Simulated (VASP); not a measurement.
# ZrN (Fm-3m) in VASP: notebook, part 2 of 2

VASP 6.6.1. The steps go on from the part before.

**3. Optical spectrum, PBE, spin-orbit coupling, no magnetisation**

INCAR reads:

```
SYSTEM = ZrN
ALGO = Normal ; CSHIFT = 0.05
EDIFF = 1E-6 ; ENCUT = 520
GGA = PE ; GGA_COMPAT = .False.
ISIF = 2 ; ISMEAR = 0
KPAR = 4 ; LASPH = .True.
LCHARG = .False. ; LMAXMIX = 4
LOPTICS = .True. ; LORBIT = 11
LREAL = .False. ; LSORBIT = .True.
LWAVE = .False. ; MAGMOM = 0 0 0 0 0 0
NBANDS = 81 ; NEDOS = 3000
NELM = 80 ; PREC = Accurate
SIGMA = 0.05
```

KPOINTS reads:

```
k-points
0
Gamma
  18 18 18
  0 0 0
```

POSCAR reads:

```
ZrN                                     
1.0
    0.0000000000      2.2769435765      2.2769435765
    2.2769435765      0.0000000000      2.2769435765
    2.2769435765      2.2769435765      0.0000000000
  Zr              N             
     1     1
Direct
     0.5000000000000000    0.5000000000000000    0.5000000000000000
     0.0000000000000000    0.0000000000000000    0.0000000000000000
```

Potentials or basis: VASP PAW PBE potentials, release 64 (Zr_sv, N).

Launch:

```sh
$ cat potpaw_PBE.64/Zr_sv/POTCAR potpaw_PBE.64/N/POTCAR > POTCAR
$ mpirun -np 4 vasp_ncl > vasp.out
```

OUTCAR:

```text
SYSTEM = ZrN
   EDIFF = 1E-6
   ENCUT = 520
   GGA = PE
   ISIF = 2
   ISMEAR = 0
   LASPH = .True.
   LORBIT = 11
   LREAL = .False.
   LSORBIT = .True.
   NELM = 80
   PREC = Accurate

 ion  position               nearest neighbor table
   1  0.500  0.500  0.500-   2 2.28   2 2.28   2 2.28   2 2.28   2 2.28   2 2.28
   2  0.000  0.000  0.000-   1 2.28   1 2.28   1 2.28   1 2.28   1 2.28   1 2.28

  LATTYP: Found a face centered cubic cell.
 ALAT       =     4.5538871530

  Lattice vectors:

 A1 = (   0.0000000000,   2.2769435765,   2.2769435765)
 A2 = (   2.2769435765,   0.0000000000,   2.2769435765)
 A3 = (   2.2769435765,   2.2769435765,   0.0000000000)

Analysis of symmetry for initial positions (statically):
=====================================================================
 Subroutine PRICEL returns:
 Original cell was already a primitive cell.

 Routine SETGRP: Setting up the symmetry group for a
 face centered cubic supercell.

 Subroutine GETGRP returns: Found 48 space group operations
 (whereof 48 operations were pure point group operations)
 out of a pool of 48 trial point group operations.

The static configuration has the point symmetry O_h .

Analysis of symmetry for dynamics (positions and initial velocities):
=====================================================================
 Subroutine PRICEL returns:
 Original cell was already a primitive cell.

 Routine SETGRP: Setting up the symmetry group for a
 face centered cubic supercell.

 Subroutine GETGRP returns: Found 48 space group operations
 (whereof 48 operations were pure point group operations)
 out of a pool of 48 trial point group operations.

The dynamic configuration has the point symmetry O_h .

Analysis of structural, dynamic, and magnetic symmetry:
=====================================================================
 Subroutine PRICEL returns:
 Original cell was already a primitive cell.

 Routine SETGRP: Setting up the symmetry group for a
 face centered cubic supercell.

 Subroutine GETGRP returns: Found 48 space group operations
 (whereof 48 operations were pure point group operations)
 out of a pool of 48 trial point group operations.

The overall configuration has the point symmetry O_h .

 Subroutine INISYM returns: Found 48 space group operations
 (whereof 48 operations are pure point group operations),
 and found     1 'primitive' translations

----------------------------------------------------------------------------------------

                                     Primitive cell

  volume of cell :      23.6095

  direct lattice vectors                    reciprocal lattice vectors
     0.000000000  2.276943576  2.276943576    -0.219592618  0.219592618  0.219592618
     2.276943576  0.000000000  2.276943576     0.219592618 -0.219592618  0.219592618
     2.276943576  2.276943576  0.000000000     0.219592618  0.219592618 -0.219592618
[... 1054 lines left out ...]
   127.90888     0.00004     0.00004     0.00004    -0.00000     0.00000    -0.00000
   129.21407     0.00004     0.00004     0.00004    -0.00000     0.00000    -0.00000

  frequency dependent      REAL DIELECTRIC FUNCTION (independent particle, no local field effects) density-density
     E(ev)        X           Y           Z          XY          YZ          ZX
  --------------------------------------------------------------------------------------------------------------
     0.00000   681.07004   681.07004   681.07004     0.00000     0.00000    -0.00000
     1.30519     4.02622     4.02622     4.02622    -0.00000    -0.00000     0.00000
     2.61039     7.08441     7.08441     7.08441    -0.00000    -0.00000     0.00000
     3.91558     9.74303     9.74303     9.74303     0.00000     0.00000     0.00000
     5.22077     9.18169     9.18169     9.18169    -0.00000    -0.00000     0.00000
     6.52596     6.05627     6.05627     6.05627    -0.00000    -0.00000    -0.00000
[... 92 lines left out ...]
   127.90888     0.94884     0.94884     0.94884    -0.00000    -0.00000    -0.00000
   129.21407     0.94993     0.94993     0.94993    -0.00000    -0.00000    -0.00000

  frequency dependent IMAGINARY DIELECTRIC FUNCTION (independent particle, no local field effects) current-current
     E(ev)      X         Y         Z        XY        YZ        ZX
  --------------------------------------------------------------------------------------------------------------
     0.00000   579.34631   579.34631   579.34631     0.00000     0.00000    -0.00000
     1.30519     1.35688     1.35688     1.35688     0.00000     0.00000    -0.00000
     2.61039     0.67649     0.67649     0.67649     0.00000     0.00000    -0.00000
     3.91558     2.12666     2.12666     2.12666     0.00000    -0.00000     0.00000
     5.22077     6.17782     6.17782     6.17782     0.00000     0.00000     0.00000
     6.52596     8.27186     8.27186     8.27186     0.00000    -0.00000    -0.00000
[... 92 lines left out ...]
   127.90888     0.00000     0.00000     0.00000     0.00000     0.00000    -0.00000
   129.21407     0.00000     0.00000     0.00000     0.00000     0.00000    -0.00000

  frequency dependent      REAL DIELECTRIC FUNCTION (independent particle, no local field effects) current-current
     E(ev)        X           Y           Z          XY          YZ          ZX
  --------------------------------------------------------------------------------------------------------------
     0.00000  -277.99390  -277.99390  -277.99390    -0.00000     0.00000     0.00000
     1.30519     5.75636     5.75636     5.75636    -0.00000    -0.00000    -0.00000
     2.61039     7.52555     7.52555     7.52555    -0.00000     0.00000    -0.00000
     3.91558     9.89954     9.89954     9.89954    -0.00000    -0.00000     0.00000
     5.22077     9.18427     9.18427     9.18427     0.00000     0.00000    -0.00000
     6.52596     6.00501     6.00501     6.00501     0.00000     0.00000     0.00000
[... 92 lines left out ...]
   127.90888     0.94902     0.94902     0.94902    -0.00000    -0.00000     0.00000
   129.21407     0.95011     0.95011     0.95011    -0.00000    -0.00000     0.00000

 Spin-Orbit-Coupling matrix elements

 Ion:    1  E_soc:     -0.1370601
 l=   1
     0.0000000    -0.0222601    -0.0222601
    -0.0222601     0.0000000    -0.0222601
    -0.0222601    -0.0222601     0.0000000
 l=   2
     0.0000000    -0.0001715     0.0000000    -0.0001715    -0.0004118
    -0.0001715     0.0000000    -0.0003088    -0.0001715    -0.0001029
     0.0000000    -0.0003088     0.0000000    -0.0003088     0.0000000
    -0.0001715    -0.0001715    -0.0003088     0.0000000    -0.0001029
    -0.0004118    -0.0001029     0.0000000    -0.0001029     0.0000000
 l=   3
     0.0000000     0.0000000     0.0000000     0.0000000     0.0000000     0.0000000     0.0000000
     0.0000000     0.0000000     0.0000000     0.0000000     0.0000000     0.0000000     0.0000000
     0.0000000     0.0000000     0.0000000     0.0000000     0.0000000     0.0000000     0.0000000
     0.0000000     0.0000000     0.0000000     0.0000000     0.0000000     0.0000000     0.0000000
     0.0000000     0.0000000     0.0000000     0.0000000     0.0000000     0.0000000     0.0000000
     0.0000000     0.0000000     0.0000000     0.0000000     0.0000000     0.0000000     0.0000000
     0.0000000     0.0000000     0.0000000     0.0000000     0.0000000     0.0000000     0.0000000

 Ion:    2  E_soc:     -0.0001642
 l=   1
     0.0000000    -0.0000274    -0.0000274
    -0.0000274     0.0000000    -0.0000274
    -0.0000274    -0.0000274     0.0000000
 l=   2
     0.0000000     0.0000000     0.0000000     0.0000000     0.0000000
     0.0000000     0.0000000     0.0000000     0.0000000     0.0000000
     0.0000000     0.0000000     0.0000000     0.0000000     0.0000000
     0.0000000     0.0000000     0.0000000     0.0000000     0.0000000
     0.0000000     0.0000000     0.0000000     0.0000000     0.0000000
 l=   3
     0.0000000     0.0000000     0.0000000     0.0000000     0.0000000     0.0000000     0.0000000
     0.0000000     0.0000000     0.0000000     0.0000000     0.0000000     0.0000000     0.0000000
     0.0000000     0.0000000     0.0000000     0.0000000     0.0000000     0.0000000     0.0000000
     0.0000000     0.0000000     0.0000000     0.0000000     0.0000000     0.0000000     0.0000000
     0.0000000     0.0000000     0.0000000     0.0000000     0.0000000     0.0000000     0.0000000
     0.0000000     0.0000000     0.0000000     0.0000000     0.0000000     0.0000000     0.0000000
     0.0000000     0.0000000     0.0000000     0.0000000     0.0000000     0.0000000     0.0000000

 total charge

# of ion       s       p       d       tot
------------------------------------------
    1        2.164   6.037   1.698   9.900
    2        1.244   2.488   0.000   3.732
--------------------------------------------------
tot          3.408   8.526   1.698  13.632

 magnetization (x)

# of ion       s       p       d       tot
------------------------------------------
    1       -0.000  -0.000   0.000  -0.000
    2        0.000   0.000   0.000   0.000
--------------------------------------------------
tot         -0.000   0.000   0.000   0.000

 magnetization (y)

# of ion       s       p       d       tot
------------------------------------------
    1        0.000   0.000   0.000   0.000
    2        0.000   0.000   0.000   0.000
--------------------------------------------------
tot          0.000   0.000   0.000   0.000

 magnetization (z)

# of ion       s       p       d       tot
------------------------------------------
    1       -0.000   0.000   0.000  -0.000
    2       -0.000   0.000   0.000  -0.000
--------------------------------------------------
tot         -0.000   0.000   0.000  -0.000
```

Run time: 3 min. Hardware: 4 MPI ranks of Intel Xeon Platinum 8488C (Sapphire Rapids), shared host; peak memory 0.94 GiB.

Results:

| Item | Value |
| --- | --- |
| Free energy | -20.4230 eV |
| Pressure | 7.3 GPa |
| Valence electrons inside the program's atomic spheres | Zr 9.90; N 3.73 |

Dielectric function (mean over the directions given):
| energy (eV) | real part | imaginary part |
| --- | --- | --- |
| 0.26 | -61.72 | 31.65 |
| 1.22 | 3.79 | 0.92 |
| 2.26 | 6.66 | 0.45 |
| 3.31 | 7.57 | 2.10 |
| 4.35 | 8.46 | 2.71 |
| 5.39 | 7.82 | 7.07 |
| 6.44 | 4.65 | 7.69 |
| 7.48 | 2.29 | 8.44 |
| 8.53 | 1.38 | 8.15 |
| 9.57 | -1.45 | 7.87 |
| 10.53 | -2.72 | 4.24 |
| 11.57 | -3.48 | 2.23 |
| 12.62 | -1.02 | 1.06 |
| 13.66 | -0.18 | 0.85 |
| 14.71 | 0.45 | 1.08 |
| 15.75 | 0.72 | 1.40 |
| 16.79 | 0.32 | 1.75 |
| 17.84 | 0.34 | 1.66 |
| 18.88 | 0.17 | 1.27 |
| 19.93 | 0.15 | 1.08 |

Caveat: independent-particle spectra lack excitons.
